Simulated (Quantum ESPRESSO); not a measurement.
A calculation with Quantum ESPRESSO 7.5 of YbS (native input, structure typed inline):

pw.in

```
&CONTROL
  calculation = 'scf'
  prefix = 'pwscf'
  outdir = './tmp'
  pseudo_dir = './pseudo'
  tprnfor = .true.
  tstress = .true.
  disk_io = 'low'
/
&SYSTEM
  ibrav = 0
  nat = 2
  ntyp = 2
  ecutwfc = 55
  ecutrho = 440
  nbnd = 25
  input_dft = 'pbesol'
  occupations = 'smearing'
  smearing = 'fd'
  degauss = 0.00367493
  nspin = 2
  starting_magnetization(1) = 0.0417
  starting_magnetization(2) = 0
/
&ELECTRONS
  conv_thr = 4d-10
  electron_maxstep = 120
  mixing_beta = 0.3
/
ATOMIC_SPECIES
Yb   173.0540 Yb.paw.z_24.atompaw.wentzcovitch.v1.2.upf
S     32.0600 s_pbe_v1.4.uspp.F.UPF
CELL_PARAMETERS angstrom
   0.0000000000    2.8385000000    2.8385000000
   2.8385000000    0.0000000000    2.8385000000
   2.8385000000    2.8385000000    0.0000000000
ATOMIC_POSITIONS crystal
Yb     0.5000000000    0.5000000000    0.5000000000
S      0.0000000000    0.0000000000    0.0000000000
K_POINTS automatic
8 8 8 0 0 0
```

Contents of pp_density.in:

```
&INPUTPP
  prefix = 'pwscf'
  outdir = './tmp'
  filplot = 'density.dat'
  plot_num = 0
/
&PLOT
  nfile = 1
  filepp(1) = 'density.dat'
  iflag = 3
  output_format = 6
  fileout = 'density.cube'
/
```

pp_potential.in

```
&INPUTPP
  prefix = 'pwscf'
  outdir = './tmp'
  filplot = 'potential.dat'
  plot_num = 11
/
&PLOT
  nfile = 1
  filepp(1) = 'potential.dat'
  iflag = 3
  output_format = 6
  fileout = 'potential.cube'
/
```

Contents of pp_spin.in:

```
&INPUTPP
  prefix = 'pwscf'
  outdir = './tmp'
  filplot = 'spin.dat'
  plot_num = 6
/
&PLOT
  nfile = 1
  filepp(1) = 'spin.dat'
  iflag = 3
  output_format = 6
  fileout = 'spin.cube'
/
```

Potentials or basis: SSSP 1.3 efficiency PBE.

Run with:

```console
$ OMP_NUM_THREADS=1 mpirun -n 2 pw.x -nk 2 -in pw.in > pw.out
$ OMP_NUM_THREADS=1 mpirun -n 1 pp.x -in pp_density.in > pp_density.out
$ OMP_NUM_THREADS=1 mpirun -n 1 pp.x -in pp_potential.in > pp_potential.out
$ OMP_NUM_THREADS=1 mpirun -n 1 pp.x -in pp_spin.in > pp_spin.out
```

Question: Write the same calculation in another form: ASE script, structure typed inline.

Answer: As run:

File run.py:

```python
import numpy as np
from ase.calculators.espresso import Espresso, EspressoProfile
from ase import Atoms

atoms = Atoms(['Yb', 'S'],
              cell=[[0.0, 2.8385, 2.8385], [2.8385, 0.0, 2.8385], [2.8385, 2.8385, 0.0]],
              scaled_positions=[[0.5, 0.5, 0.5], [0.0, 0.0, 0.0]],
              pbc=True)
atoms.set_initial_magnetic_moments([1.0, 0.0])

input_data = {
    'control': {'calculation': 'scf', 'prefix': 'pwscf', 'outdir': './tmp', 'tprnfor': True, 'tstress': True, 'disk_io': 'nowf'},
    'system': {'ecutwfc': 55.0, 'ecutrho': 440.0, 'nbnd': 25, 'input_dft': 'pbesol', 'occupations': 'smearing', 'smearing': 'fd', 'degauss': 0.00367493, 'nspin': 2},
    'electrons': {'conv_thr': 4e-10, 'electron_maxstep': 120, 'mixing_beta': 0.3},
}
pseudopotentials = {'S': 's_pbe_v1.4.uspp.F.UPF', 'Yb': 'Yb.paw.z_24.atompaw.wentzcovitch.v1.2.upf'}
profile = EspressoProfile(command='mpirun -n 2 pw.x -nk 2', pseudo_dir='pseudo')
dft = Espresso(profile=profile, input_data=input_data, pseudopotentials=pseudopotentials, kpts=(8, 8, 8), koffset=(0, 0, 0))
atoms.calc = dft

print(f'energy {atoms.get_potential_energy():.8f} eV')
print('forces (eV/A)')
print(np.round(atoms.get_forces(), 6))
print('stress (eV/A^3, Voigt)')
print(np.round(atoms.get_stress(), 8))
print(f'Fermi level {dft.get_fermi_level():.4f} eV')
```

Potentials or basis: SSSP 1.3 efficiency PBE.

Launch:

```bash
$ OMP_NUM_THREADS=1 python run.py
```

Both were run:

|  | native input, structure typed inline | ASE script, structure typed inline |
| --- | --- | --- |
| Pressure | -7.2 GPa | -7.2 GPa |
| Band gap on the k mesh | none (metal or under the smearing width) | none (metal or under the smearing width) |
| Net moment | 0.00 μB per cell | 0.00 μB per cell |
| Absolute moment | 0.00 μB per cell | 0.00 μB per cell |
| Valence electrons inside the program's atomic spheres | Yb 21.71; S 5.22 | Yb 21.71; S 5.22 |

Keys that steer only the numerical path or the files written may differ.

Caveat: the potentials were made for another functional, which shifts forces and pressure; spin-orbit coupling is left out, which moves the levels of the heavy elements; without U or exact exchange the f levels are misplaced, which can close gaps and shift moments and volumes.

Of two timed runs behind this (PBEsol single point; inputs of 2 atoms), the shorter took 79 s of wall time and the longer 99 s, on 2 MPI ranks of Arm Neoverse V2. The hosts were shared with other jobs, which can slow a run.
